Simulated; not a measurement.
# What is wrong with this input? (TiCo2)

Intended: TiCo2, r2SCAN, plane waves and PAW. The input:

```yaml
crystal:
  lattice:
    - [0.0, 3.352, 3.352]
    - [3.352, 0.0, 3.352]
    - [3.352, 3.352, 0.0]
  atoms:
    - { symbol: Ti, position: [0.5, 0.5, 0.5], spin: -0.73 }
    - { symbol: Ti, position: [0.75, 0.75, 0.75], spin: -0.73 }
    - { symbol: Co, position: [0.125, 0.125, 0.125], spin: 1.71 }
    - { symbol: Co, position: [0.625, 0.125, 0.125], spin: 1.71 }
    - { symbol: Co, position: [0.125, 0.125, 0.625], spin: 1.71 }
    - { symbol: Co, position: [0.125, 0.625, 0.125], spin: 1.71 }
basis:
  ecutwfc: 500
kpoints:
  mp_grid: { grid: [1, 1, 1] }
hamiltonian:
  xc: r2scan
scf:
  occupations: { method: gaussian, width: 0.1 }
output:
  forces: true
  stress: true
  eigenvalues: true
  populations: true
magnetization:
  spin_polarized: true
```

Command:

```bash
dft run input.yaml --threads 1 --pin off --max-ram 2560MiB --backend cpu --events-out ev --progress --plain --runs-dir out
```

From the log (HF is the Harris–Foulkes energy, dr2 the density residual in eV):

```text
Space group: Fd-3m (ITA 227), of the structure as read, at distance tolerance 4.2e-5 Å
k-points: 1
PAW frozen core: Ti, regenerated for the run's functional (the file was generated under x = pbe(κ = 0.804, μ = 0.2195), c = pbe(β = 0.0667))
PAW frozen core: Co, regenerated for the run's functional (the file was generated under x = pbe(κ = 0.804, μ = 0.2195), c = pbe(β = 0.0667))
Initial density: superposition of atomic densities
Starting moments: Σ|m| = 8.3 μB on 6 of 6 sites
SCF iter   1: HF=-25528.823412 eV  Δρ=1.57e-1 (↑3.87e-2 ↓1.57e-1) dr2=9.75e0  dr2_τ=1.23e-1  dr2_m=5.56e0  M=9.180 μB ∫|m|=10.380 μB
spin=Collinear: Resta preconditioning applied to the charge; magnetization (m = ρ↑ − ρ↓) channel mixes plain (no charge-response kernel on spin).
SCF iter   2: HF=-25526.681522 eV  Δρ=8.09e-2 (↑5.87e-2 ↓8.09e-2) dr2=1.44e0  dr2_τ=2.14e-1  dr2_m=3.04e0  M=9.189 μB ∫|m|=10.964 μB  κ⁻¹=1.0e0(r=1)
SCF iter   3: HF=-25527.802645 eV  Δρ=2.05e-2 (↑1.47e-2 ↓2.05e-2) dr2=5.22e-1  dr2_τ=1.14e-2  dr2_m=3.38e-2  M=8.724 μB ∫|m|=11.149 μB  κ⁻¹=3.3e-1(r=2)
SCF iter   4: HF=-25528.643018 eV  Δρ=1.48e-2 (↑1.27e-2 ↓1.48e-2) dr2=3.51e-1  dr2_τ=4.79e-3  dr2_m=5.79e-3  M=8.435 μB ∫|m|=11.211 μB  κ⁻¹=6.3e-3(r=3)
   ...
SCF iter  23: HF=-25530.322815 eV  Δρ=9.10e-6 (↑8.68e-6 ↓9.10e-6) dr2=6.09e-8  dr2_τ=4.73e-9  dr2_m=1.28e-9  M=7.916 μB ∫|m|=9.442 μB  κ⁻¹=1.4e-6(r=8)
SCF iter  24: HF=-25530.322815 eV  Δρ=2.37e-6 (↑2.37e-6 ↓2.28e-6) dr2=5.12e-9  dr2_τ=3.22e-10  dr2_m=8.92e-11  M=7.916 μB ∫|m|=9.442 μB  κ⁻¹=1.4e-6(r=8)
SCF iter  25: F=-25530.322815 eV  HF=-25530.322815 eV  Δρ=2.50e-6 (↑2.02e-6 ↓2.50e-6) dr2=1.18e-8  dr2_τ=2.38e-10  dr2_m=1.07e-9  M=7.916 μB ∫|m|=9.442 μB
SCF 1 converged in 25 iterations: F = -25530.322815 eV  dr2 = 1.18e-8
at 1 of the mixer's solves, the last at iteration 9, it left a direction of its history that read negative out of its fit and stepped the other way along it
this state was not tested for a lower state beside it, because the mixer in use, unlike msr1, does not test its closes by its own steps (another_mixer; see scf.mixing.algorithm and scf.lower_state_search)
SCF converged after 25 iterations
Magnetization: 7.9160 μB (49.9580 up, 42.0420 down)
Absolute magnetization: 9.4404 μB (∫|ρ↑−ρ↓|, with the PAW one-centre terms)
Per-site moments (μB) at R_I (Å): [(-0.1357, 1.1464), (-0.1357, 1.1464), (2.1550, 0.9777), (2.1550, 0.9777), (2.1550, 0.9777), (2.1550, 0.9777)]
Free energy (F): -25530.322815 eV
E sigma→0 (E₀):  -25530.315246 eV
Entropy (-TS):   -0.015139 eV (-2.523 meV/atom)
Fermi energy:    16.804001 eV
--- Forces (eV/Å), atoms counted from 1 ---
  atom   1  Ti    -0.00000000     0.00000000    -0.00000000
  atom   2  Ti    -0.00000000    -0.00000000     0.00000000
  atom   3  Co     0.00000000    -0.00000000     0.00000000
  atom   4  Co     0.00000000     0.00000000    -0.00000000
  atom   5  Co     0.00000000    -0.00000000    -0.00000000
  atom   6  Co     0.00000000     0.00000000     0.00000000
--- Stress (GPa, compression-positive) ---
        3.223386       0.000000      -0.000000
       -0.000000       3.223386       0.000000
       -0.000000       0.000000       3.223386
  P = ⅓ Tr σ = 3.2234 GPa (32.234 kbar)
```

**Question.** Which fault does the input hold?
A. One k-point for a metal
B. Plain mixing at a large step in a long cell
C. Two atoms' positions swapped
D. Starting moments without spin polarisation
E. An unconverged density accepted at the iteration limit

**Answer.** A. One point can't sample a Fermi surface. The cure is a converged mesh.

Mended input, as a difference (which also takes the starting moments of the reference run):

```diff
 crystal:
   atoms:
-    - { symbol: Ti, position: [0.5, 0.5, 0.5], spin: -0.73 }
-    - { symbol: Ti, position: [0.75, 0.75, 0.75], spin: -0.73 }
-    - { symbol: Co, position: [0.125, 0.125, 0.125], spin: 1.71 }
-    - { symbol: Co, position: [0.625, 0.125, 0.125], spin: 1.71 }
-    - { symbol: Co, position: [0.125, 0.125, 0.625], spin: 1.71 }
-    - { symbol: Co, position: [0.125, 0.625, 0.125], spin: 1.71 }
+    - { symbol: Ti, position: [0.5, 0.5, 0.5], spin: -0.75 }
+    - { symbol: Ti, position: [0.75, 0.75, 0.75], spin: -0.75 }
+    - { symbol: Co, position: [0.125, 0.125, 0.125], spin: 1.7 }
+    - { symbol: Co, position: [0.625, 0.125, 0.125], spin: 1.7 }
+    - { symbol: Co, position: [0.125, 0.125, 0.625], spin: 1.7 }
+    - { symbol: Co, position: [0.125, 0.625, 0.125], spin: 1.7 }
 kpoints:
-  mp_grid: { grid: [1, 1, 1] }
+  mp_grid: { grid: [10, 10, 10] }
```

Result of the mended run: a pressure of -1.32 GPa, site moments (μB) Ti -0.67 (×2), Co +1.55 (×4). The faulty run's energy lay 1.00 eV per atom higher. The faulty run also carried warnings: stability check not made.

Time of the mended run: 2.2 min on 1 thread of Intel(R) Xeon(R) Processor @ 2.70GHz (shared host), peak memory 0.88 GiB.